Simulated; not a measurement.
# SbSBr: a trial structure relaxed, part 3 of 3

Where does SbSBr go from the start given, structure listed in a database for this formula (Pna2_1, No. 33)?

DFT PBE, scalar-relativistic, plane waves, PAW. The steps go on from the part before.

**4. The same system, input altered**

Input file input.yaml:

```yaml
crystal:
  lattice:
    - [8.5792003305, 0.0, 0.0]
    - [0.0, 10.8699211123, 0.0]
    - [0.0, 0.0, 3.9915155621]
  atoms:
    - { symbol: Sb, position: [0.5975880569, 0.3708384468, 0.2620613339] }
    - { symbol: Sb, position: [0.4024119431, 0.6291615532, 0.7620613339] }
    - { symbol: Sb, position: [0.9024119431, 0.8708384468, 0.7620613339] }
    - { symbol: Sb, position: [0.0975880569, 0.1291615532, 0.2620613339] }
    - { symbol: S, position: [0.3349174657, 0.4706150659, 0.2620629555] }
    - { symbol: S, position: [0.6650825343, 0.5293849341, 0.7620629555] }
    - { symbol: S, position: [0.1650825343, 0.9706150659, 0.7620629555] }
    - { symbol: S, position: [0.8349174657, 0.0293849341, 0.2620629555] }
    - { symbol: Br, position: [0.0418995102, 0.7050565525, 0.2620757105] }
    - { symbol: Br, position: [0.9581004898, 0.2949434475, 0.7620757105] }
    - { symbol: Br, position: [0.4581004898, 0.2050565525, 0.7620757105] }
    - { symbol: Br, position: [0.5418995102, 0.7949434475, 0.2620757105] }
basis:
  ecutwfc: 420
kpoints:
  mp_grid: { grid: [4, 4, 8] }
hamiltonian:
  xc: pbe
  hubbard: { sites: [{ species: Sb, l: f, u_eff: 30.0 }] }
scf:
  occupations: { method: gaussian, width: 0.02 }
  max_iter: 100
output:
  forces: true
  eigenvalues: true
  stress: true
```

On the command line:

```console
$ dft run input.yaml --threads 1 --pin off --max-ram 2560MiB --backend cpu --events-out ev --progress --plain --runs-dir out
```

The log of the run:

```text
Error: inconsistent input (hamiltonian.hubbard.sites[].l, hamiltonian.hubbard.sites[].shell): the file of Sb doesn't list 4f, and it can't be added: PBE doesn't bind the shell 4f of the free atom, whose level lies at +1.08 eV. Type an atom or ion with it (hamiltonian.pseudopotentials.projection_atoms), take another file or name another shell
```

Wall time 0.17 s (1 thread of Arm Neoverse V1, shared host); peak memory 0.079 GiB.

**5. Diagnosis**

The run ended at the input check. Its message: «inconsistent input (hamiltonian.hubbard.sites[].l, hamiltonian.hubbard.sites[].shell): the file of Sb doesn't list 4f, and it can't be added: PBE doesn't bind the shell 4f of the free atom, whose level lies at +1.08 eV ...»

In the input, hamiltonian.hubbard.sites is [{species: Sb, l: f, u_eff: 30.0}]. There is no such shell to put a U on.

Remedy: delete hamiltonian.hubbard.sites.

**6. Relaxation repeated from the new cell**

Input file input.yaml:

```yaml
crystal:
  lattice:
    - [8.5792003305, 0.0, 0.0]
    - [0.0, 10.8699211123, 0.0]
    - [0.0, 0.0, 3.9915155621]
  atoms:
    - { symbol: Sb, position: [0.5975880569, 0.3708384468, 0.2620613339] }
    - { symbol: Sb, position: [0.4024119431, 0.6291615532, 0.7620613339] }
    - { symbol: Sb, position: [0.9024119431, 0.8708384468, 0.7620613339] }
    - { symbol: Sb, position: [0.0975880569, 0.1291615532, 0.2620613339] }
    - { symbol: S, position: [0.3349174657, 0.4706150659, 0.2620629555] }
    - { symbol: S, position: [0.6650825343, 0.5293849341, 0.7620629555] }
    - { symbol: S, position: [0.1650825343, 0.9706150659, 0.7620629555] }
    - { symbol: S, position: [0.8349174657, 0.0293849341, 0.2620629555] }
    - { symbol: Br, position: [0.0418995102, 0.7050565525, 0.2620757105] }
    - { symbol: Br, position: [0.9581004898, 0.2949434475, 0.7620757105] }
    - { symbol: Br, position: [0.4581004898, 0.2050565525, 0.7620757105] }
    - { symbol: Br, position: [0.5418995102, 0.7949434475, 0.2620757105] }
basis:
  ecutwfc: 420
kpoints:
  mp_grid: { grid: [4, 4, 8] }
hamiltonian:
  xc: pbe
scf:
  occupations: { method: gaussian, width: 0.02 }
output:
  forces: true
  stress: true
  eigenvalues: true
relax:
  adjacent_minimum: "off"
  f_tol: 0.01
  max_steps: 80
  cell: { stress_tol: 0.05 }
```

On the command line:

```console
$ dft run input.yaml --threads 1 --pin off --max-ram 2560MiB --backend cpu --events-out ev --progress --plain --runs-dir out
```

The log of the run:

```text
Warning: the atoms were moved onto the symmetric positions of the space group found under crystal.symmetry.tolerance 1.0e-5 (fractional; no operation is sought that the atoms, as they stand in a round, miss by more than twice it, and no atom is moved by as much as it), and the run uses the moved positions. Before a round's move an operation carried an atom to 7.22e-5 Å from where it should land, the largest such distance. Atom 8 (counting from 0) moved farthest, by 3.61e-5 Å; the longest move in fractions of the cell, of whichever atom, is 0.90 of the tolerance, in 1 round. To run the atoms as typed, lower crystal.symmetry.tolerance until the operations that they miss are no longer found, or set crystal.symmetry.detect: false (a key that needs symmetry detection or time reversal refuses this as the deck is read). The positions used, in the order of the run's atom list: position: [0.5975880569, 0.3708384468, 0.26206666663333333]; position: [0.4024119431, 0.6291615532, 0.7620666666333333]; position: [0.9024119431, 0.8708384468, 0.7620666666333333]; position: [0.0975880569, 0.1291615532, 0.26206666663333333]; position: [0.3349174657, 0.4706150659, 0.26206666663333333]; position: [0.6650825343, 0.5293849341, 0.7620666666333333]; position: [0.1650825343, 0.9706150659, 0.7620666666333333]; position: [0.8349174657, 0.0293849341, 0.26206666663333333]; position: [0.0418995102, 0.7050565525, 0.26206666663333333]; position: [0.9581004898, 0.2949434475, 0.7620666666333333]; position: [0.4581004898, 0.2050565525, 0.7620666666333333]; position: [0.5418995102, 0.7949434475, 0.26206666663333333];
Warning: RAYON_NUM_THREADS=1 ignored (pool sized by the plan → 1); use --threads N
Engine: dft, aarch64-unknown-linux-gnu
Pseudopotentials: kind: paw
Pseudopotential: Sb, paw, valence charge 15, recommended cutoff 420 eV (normal), Sb.paw
Pseudopotential: S, paw, valence charge 6, recommended cutoff 420 eV (normal), S.paw
Pseudopotential: Br, paw, valence charge 7, recommended cutoff 420 eV (normal), Br.paw
Functional definition: PBE
  parameter kappa = 0.804
  parameter beta = 0.06672455060314922
  exchange = pbe_x(kappa = kappa, mu = beta*pi^2/3)
  correlation = pbe_c(beta = beta)
Crystal: 12 atoms, lattice volume = 372.230 Å³
Basis set: ecut = 420 eV, 7313 PW (Γ), exchange–correlation on 120×150×54 points (8 copies of the dense FFT grid, shifted against one another)
Bands: 68, of which v1, the nominal top of the filled ones, is band 56 counted from 1 (55 counted from 0)
Symmetry: 8 space group operations
Space group: Pnma (ITA 62), of the structure as read, at distance tolerance 7.2e-5 Å
k-points: 45 of 128
Non-local potential: Sb, projectors of the file, l = 0: 2, l = 1: 2, l = 2: 2, l = 3: 2
Non-local potential: S, projectors of the file, l = 0: 2, l = 1: 2, l = 2: 2
Non-local potential: Br, projectors of the file, l = 0: 2, l = 1: 2, l = 2: 2
PAW form: soft (Blöchl's): semilocal exchange-correlation on the pseudo side does not see the compensation charge
PAW one-centre angular grid: Sb, 590 points (default); XC on 64 Gauss nodes
PAW one-centre angular grid: S, 110 points (default); XC on 64 Gauss nodes
PAW one-centre angular grid: Br, 110 points (default); XC on 64 Gauss nodes
Initial density: superposition of atomic densities (neutral atoms: chi_scale 0, normalization atom), corrected by the library's trained network
Initial wavefunctions: pseudopotential atomic-orbital guess
Functional: x = pbe(κ = 0.804, μ = 0.2195149727645171), c = pbe(β = 0.06672455060314922)
SCF iter   1: F=—  HF=-40684.350497 eV  |F-HF|=—  |Δ(HF+E_count)|=         —  Δρ=1.52e-3  dr2=1.69e-2  ethr=1.77e-3  ⟨swp⟩=7.6  Hψ=13013  notcnv=0  defer=3
preconditioner: auto → Resta (q_TF=auto, 2.233 Å⁻¹)  ε∞=4.6  [insulator: Δε(μ)=1.712 eV  Ē_g=8.610 eV  σ=0.020 eV  W_gap=1.00  n_scr=74 (ndim 8)  ℏωp=16.3 eV  f_vac=0.089  D(μ)=0.00/eV (n_scr^D=0)  ε∞_Penn≈4.6]
SCF iter   2: F=—  HF=-40684.348919 eV  |F-HF|=—  |Δ(HF+E_count)|=   1.58e-3  Δρ=7.87e-4  dr2=2.21e-3  ethr=1.51e-5  ⟨swp⟩=2.2  Hψ=6409  notcnv=0  defer=220
SCF iter   3: F=—  HF=-40684.349668 eV  |F-HF|=—  |Δ(HF+E_count)|=   7.49e-4  Δρ=3.34e-4  dr2=5.32e-4  ethr=1.97e-6  ⟨swp⟩=2.5  Hψ=5096  notcnv=0  defer=220
SCF iter   4: F=—  HF=-40684.349947 eV  |F-HF|=—  |Δ(HF+E_count)|=   2.79e-4  Δρ=8.59e-5  dr2=5.82e-5  ethr=4.75e-7  ⟨swp⟩=2.0  Hψ=4135  notcnv=0  defer=220
SCF iter   5: F=—  HF=-40684.350095 eV  |F-HF|=—  |Δ(HF+E_count)|=   1.47e-4  Δρ=3.47e-5  dr2=8.39e-6  ethr=5.19e-8  ⟨swp⟩=2.0  Hψ=4057  notcnv=0  defer=220
SCF iter   6: F=—  HF=-40684.350102 eV  |F-HF|=—  |Δ(HF+E_count)|=   7.17e-6  Δρ=1.06e-5  dr2=6.67e-7  ethr=7.49e-9  ⟨swp⟩=2.0  Hψ=4293  notcnv=0  defer=220
SCF iter   7: F=-40684.350103 eV  HF=-40684.350103 eV  |F-HF|=3.32e-8  |Δ(HF+E_count)|=   7.92e-7  Δρ=3.71e-6  dr2=5.25e-8  ethr=8.93e-11  ⟨swp⟩=10.4  Hψ=14891  notcnv=0
SCF 1 converged in 7 iterations: F = -40684.350103 eV  dr2 = 5.25e-8
relax step   1: F+E_penalty+E_count = -40684.35010282 eV  Δ(F+E_penalty+E_count) = +0.000e0 eV  max|allowed force component| = 4.298e-3 eV/Å  Δτ_max = 0.0000 Å  P = +0.003 GPa  Ω = 372.230 Å³  (7 SCF iters, dr2 threshold 1.00e-7 eV, accepted)
Initial density: handed on by an earlier stage of this run
Initial wavefunctions: pseudopotential atomic-orbital guess (no wavefunctions were taken with the density)
iter 1 solved again at ethr=7.08e-7 eV; its pass at ethr=3.10e-3 eV (dr2=7.93e-4 eV) is discarded
SCF iter   1: F=—  HF=-40684.349978 eV  |F-HF|=—  |Δ(HF+E_count)|=         —  Δρ=6.57e-6  dr2=1.02e-7  ethr=7.08e-7  ⟨swp⟩=3.0  Hψ=21386  notcnv=0
eigensolver tolerance schedule: the retry pair's looser diagonalisation over-reported the residual by 7802.91 of it (diagonalisation noise at an unbounded share of the residual, at the tolerance the schedule requests for it); recorded, not acted on — ethr = c·dr2/N_el stays at c = 1.0e-1
preconditioner: auto → Resta (q_TF=auto, 2.233 Å⁻¹)  ε∞=4.6  [insulator: Δε(μ)=1.697 eV  Ē_g=8.599 eV  σ=0.020 eV  W_gap=1.00  n_scr=74 (ndim 8)  ℏωp=16.3 eV  f_vac=0.090  D(μ)=0.00/eV (n_scr^D=0)  ε∞_Penn≈4.6]
SCF iter   2: F=—  HF=-40684.350103 eV  |F-HF|=—  |Δ(HF+E_count)|=   1.24e-4  Δρ=2.37e-6  dr2=2.28e-8  ethr=9.07e-11  ⟨swp⟩=4.0  Hψ=9102  notcnv=0
SCF iter   3: F=—  HF=-40684.350103 eV  |F-HF|=—  |Δ(HF+E_count)|=   1.12e-8  Δρ=1.46e-6  dr2=1.10e-8  ethr=2.03e-11  ⟨swp⟩=2.6  Hψ=5479  notcnv=0
SCF iter   4: F=—  HF=-40684.350103 eV  |F-HF|=—  |Δ(HF+E_count)|=   1.89e-8  Δρ=5.98e-7  dr2=1.08e-9  ethr=9.83e-12  ⟨swp⟩=3.0  Hψ=5603  notcnv=0
SCF iter   5: F=—  HF=-40684.350103 eV  |F-HF|=—  |Δ(HF+E_count)|=  2.18e-10  Δρ=3.24e-7  dr2=2.99e-10  ethr=1.00e-12  ⟨swp⟩=3.0  Hψ=6023  notcnv=0
SCF iter   6: F=-40684.350103 eV  HF=-40684.350103 eV  |F-HF|=2.18e-11  |Δ(HF+E_count)|=  7.28e-12  Δρ=7.50e-8  dr2=2.40e-11  ethr=1.00e-12  ⟨swp⟩=5.0  Hψ=11044  notcnv=0
SCF 2 converged in 6 iterations: F = -40684.350103 eV  dr2 = 2.40e-11
relax step   2: F+E_penalty+E_count = -40684.35010284 eV  Δ(F+E_penalty+E_count) = -2.379e-8 eV  max|allowed force component| = 4.303e-3 eV/Å  Δτ_max = 0.0000 Å  P = +0.003 GPa  Ω = 372.230 Å³  stress off target by 2.00e-2 GPa  SCF on the basis re-selected at this cell (its energy is not comparable with the rows above)  (6 SCF iters)
basis re-selected at this cell: Δ(F+E_penalty+E_count) = -2.379e-8 eV, ΔP = +0.000 GPa vs the last step (what re-selecting the basis moved, of the pressure what is left beyond the Pulay correction that the steps carried, after the strain that the cell walked since its last selection, with what the two solves' SCF thresholds leave and, on support functions, any second-order correction that the steps lacked; it is no measure of the basis error at this ecutwfc). This SCF's stress stands 2.00e-2 GPa from its target on what of the cell is left free (relax.cell.stress_tol is 5.00e-2 GPa) and its largest allowed force component is 4.30e-3 eV/Å (relax.f_tol is 1.00e-2 eV/Å): within both
SCF converged after 6 iterations
Free energy (F): -40684.350103 eV
Harris-Foulkes:  -40684.350103 eV  (|F-HF|=2.18e-11)
Internal energy: -40684.350103 eV  (E = F + TS)
E sigma→0 (E₀):  -40684.350103 eV
Fermi energy:    4.841425 eV
--- Per-component energies (eV) ---
  E_band       = -1070.995741
  E_kinetic    = 1775.475755
  E_local      = -10586.359872  (includes V_loc(G=0)·N_el)
  E_nonlocal   = 1840.637631
  E_hartree    = 4536.047835
  E_xc         = -1994.637990
  E_vxc        = -1140.918923  (∫ρ·V_xc dr)
  E_paw        = -29682.737565  (= ΣΔE_a)
  E_vpaw       = -2031.926197  (= ΣTr[D̂ρ^β])
  E_aug_tail   = -0.000000  (compensation charges beyond the density's cutoff)
  E_ewald      = -6572.775897
  E_smearing   = -0.000000  (= −TS)
  E_closure    = 0.000000  (closes the sum)
  Σ components = -40684.350103   (vs F -40684.350103, Δ=0.00e0)
--- Forces (eV/Å), atoms counted from 1 ---
  atom   1  Sb     0.00268963    -0.00336700     0.00000000
  atom   2  Sb    -0.00268963     0.00336700     0.00000000
  atom   3  Sb    -0.00268963    -0.00336700     0.00000000
  atom   4  Sb     0.00268963     0.00336700     0.00000000
  atom   5  S     -0.00430334    -0.00211645     0.00000000
  atom   6  S      0.00430334     0.00211645     0.00000000
  atom   7  S      0.00430334    -0.00211645     0.00000000
  atom   8  S     -0.00430334     0.00211645     0.00000000
  atom   9  Br     0.00155904    -0.00048688     0.00000000
  atom  10  Br    -0.00155904     0.00048688     0.00000000
  atom  11  Br    -0.00155904    -0.00048688     0.00000000
  atom  12  Br     0.00155904     0.00048688     0.00000000
  max |Σ_I F_I| component: 9.76e-19 eV/Å
--- Stress (GPa, compression-positive) ---
        0.001252       0.000000       0.000000
        0.000000       0.020037       0.000000
        0.000000       0.000000      -0.012252
  P = ⅓ Tr σ = 0.0030 GPa (0.030 kbar)
--- Band table (eV; the first three rows and the last of 45) ---
  k-point 0: bands = ["-24.8364", "-24.8364", "-24.8357", "-24.8357", "-24.8267", "-24.8267", "-24.8265", "-24.8265", "-24.7742", "-24.7742", "-24.7708", "-24.7708", "-24.7669", "-24.7669", "-24.7571", "-24.7571", "-24.7553", "-24.7551", "-24.7545", "-24.7543", "-10.1724", "-9.9308", "-9.8887", "-9.7750", "-9.1610", "-8.9527", "-7.6350", "-7.6236", "-4.7345", "-4.5039", "-2.9453", "-2.6480", "0.0134", "0.1290", "0.8691", "1.0422", "1.2997", "1.3117", "1.3207", "1.5180", "2.1769", "2.3040", "2.4657", "2.5846", "2.6010", "2.7073", "2.7719", "2.8385", "2.8650", "2.8834", "2.9545", "2.9635", "3.1251", "3.6228", "3.7276", "3.9650", "5.6899", "5.8654", "6.6246", "6.7015", "6.9101", "7.0037", "7.0376", "7.0480", "7.8032", "8.2475", "8.3466", "8.7302"]
  k-point 1: bands = ["-24.8351", "-24.8351", "-24.8345", "-24.8345", "-24.8275", "-24.8275", "-24.8273", "-24.8272", "-24.7738", "-24.7738", "-24.7709", "-24.7709", "-24.7673", "-24.7672", "-24.7586", "-24.7586", "-24.7539", "-24.7538", "-24.7538", "-24.7536", "-10.1038", "-9.8730", "-9.8497", "-9.7417", "-9.0945", "-8.8992", "-7.6149", "-7.6078", "-4.7514", "-4.5609", "-3.0045", "-2.7745", "0.0085", "0.2175", "0.4375", "0.4839", "1.0682", "1.2539", "1.3966", "1.6460", "1.8003", "1.9897", "2.1318", "2.2413", "2.4758", "2.6362", "2.7105", "2.8050", "2.8558", "2.9527", "3.0309", "3.0606", "3.5140", "3.7449", "3.8140", "3.8514", "6.1487", "6.3112", "6.6492", "6.7568", "6.7634", "6.9434", "7.2026", "7.4968", "8.0062", "8.2174", "8.3355", "8.6721"]
  k-point 2: bands = ["-24.8322", "-24.8322", "-24.8321", "-24.8320", "-24.8295", "-24.8295", "-24.8290", "-24.8289", "-24.7730", "-24.7730", "-24.7712", "-24.7712", "-24.7678", "-24.7678", "-24.7611", "-24.7611", "-24.7521", "-24.7520", "-24.7519", "-24.7518", "-9.9266", "-9.7519", "-9.7334", "-9.6587", "-8.8891", "-8.7392", "-7.6152", "-7.6121", "-4.7653", "-4.6700", "-3.2451", "-3.1658", "-0.1845", "-0.0743", "-0.0460", "0.4333", "0.4974", "0.8093", "1.4389", "1.4760", "1.4881", "1.5704", "1.6849", "2.0052", "2.1370", "2.4883", "2.7468", "2.7540", "2.8674", "2.9672", "3.0735", "3.1148", "3.4998", "3.6046", "3.6588", "3.9162", "6.4411", "6.6512", "6.8691", "7.0525", "7.1588", "7.1622", "7.8277", "7.8280", "8.1875", "8.2400", "8.5612", "8.5687"]
  k-point 44: bands = ["-24.8323", "-24.8323", "-24.8323", "-24.8323", "-24.8279", "-24.8279", "-24.8279", "-24.8279", "-24.7721", "-24.7721", "-24.7721", "-24.7721", "-24.7659", "-24.7659", "-24.7659", "-24.7659", "-24.7496", "-24.7496", "-24.7496", "-24.7496", "-9.5829", "-9.5829", "-9.5829", "-9.5829", "-8.1119", "-8.1119", "-8.1119", "-8.1119", "-4.2831", "-4.2831", "-4.2831", "-4.2831", "-0.4066", "-0.4066", "-0.4066", "-0.4066", "0.8252", "0.8252", "0.8252", "0.8252", "1.6390", "1.6390", "1.6390", "1.6390", "2.5342", "2.5342", "2.5342", "2.5342", "2.7426", "2.7426", "2.7426", "2.7426", "3.3263", "3.3263", "3.3263", "3.3263", "6.9762", "6.9762", "6.9762", "6.9762", "7.7704", "7.7704", "7.7704", "7.7704", "8.4510", "8.4510", "8.4510", "8.4510"]
--- Relaxed structure (1 steps of the walk, 1 accepted, 1 SCFs on fresh bases) ---
  F+E_penalty+E_count = -40684.35010284 eV   max|allowed force component| = 4.303e-3 eV/Å   (the final SCF, on the basis selected at the relaxed cell)
  cell:  # Å, volume = 372.2297 Å³
    - [8.5792003305, 0.0, 0.0]
    - [0.0, 10.8699211123, 0.0]
    - [0.0, 0.0, 3.9915155621]
  atoms:
    - { symbol: Sb, position: [0.5975880569, 0.37083844680000005, 0.26206666663333333] }
    - { symbol: Sb, position: [0.4024119431, 0.6291615532, 0.7620666666333332] }
    - { symbol: Sb, position: [0.9024119431000001, 0.8708384468000001, 0.7620666666333332] }
    - { symbol: Sb, position: [0.0975880569, 0.12916155320000003, 0.26206666663333333] }
    - { symbol: S, position: [0.3349174657000001, 0.4706150659000001, 0.26206666663333333] }
    - { symbol: S, position: [0.6650825343, 0.5293849341, 0.7620666666333332] }
    - { symbol: S, position: [0.16508253430000003, 0.9706150659, 0.7620666666333332] }
    - { symbol: S, position: [0.8349174657000001, 0.029384934100000003, 0.26206666663333333] }
    - { symbol: Br, position: [0.0418995102, 0.7050565525, 0.26206666663333333] }
    - { symbol: Br, position: [0.9581004898000001, 0.2949434475, 0.7620666666333332] }
    - { symbol: Br, position: [0.45810048980000007, 0.20505655250000002, 0.7620666666333332] }
    - { symbol: Br, position: [0.5418995102, 0.7949434475, 0.26206666663333333] }
```

It took 3.7 min on 1 thread of Arm Neoverse V1, shared host; peak memory 1 GiB.

Relaxation path:

```
step  energy from step 1 (eV/cell)  largest force component (eV/Å)  pressure (GPa)  volume (Å³)
   1                        0.0000                          0.0043            0.00       372.23
   2                        0.0000                          0.0043            0.00       372.23
```

Step 1 is the start. Step 2 repeats the geometry before it on a plane-wave basis chosen anew for that cell, so its energy need not be comparable with the rows above.

|  | before | after | change |
| --- | --- | --- | --- |
| a (Å) | 8.579 | 8.579 | 0.0 % |
| b (Å) | 10.870 | 10.870 | 0.0 % |
| c (Å) | 3.992 | 3.992 | 0.0 % |
| volume (Å³/atom) | 31.02 | 31.02 | 0.0 % |
| shortest distance (Å) | 2.501 | 2.501 | 0.0 % |
| space group (0.01 Å) | Pnma | Pnma | same |

The run keeps the 8 symmetry operations of the start, so it could not have lowered the symmetry.

**7. Results**

What follows sums up all 3 parts. Changes of volume or cell count from the first structure of part 1.

Formation energies count from the elements, computed with the same settings in runs not shown here.

| quantity | value |
| --- | --- |
| cell | a = 8.579 Å, b = 3.992 Å, c = 10.870 Å, α = 90.00°, β = 90.00°, γ = 90.00° |
| space group | Pnma (No. 62) |
| volume | 31.02 Å³/atom |
| gap on the mesh | 1.70 eV |
| formation energy from the elements | -0.453 eV/atom |

What this shows: The structure ended in another space group than at the start: Pna2_1 to Pnma. With -0.45 eV/atom it lies under the elements, which doesn't yet make it stable against other compounds of them. These runs have no spin-orbit coupling; with Sb it would split and shift bands.

These are semilocal Kohn-Sham gaps, which aren't the measured quantity. Such gaps usually fall short of the measured ones; spin-orbit coupling, left out here, narrows gaps with Sb, so the two errors partly cancel.
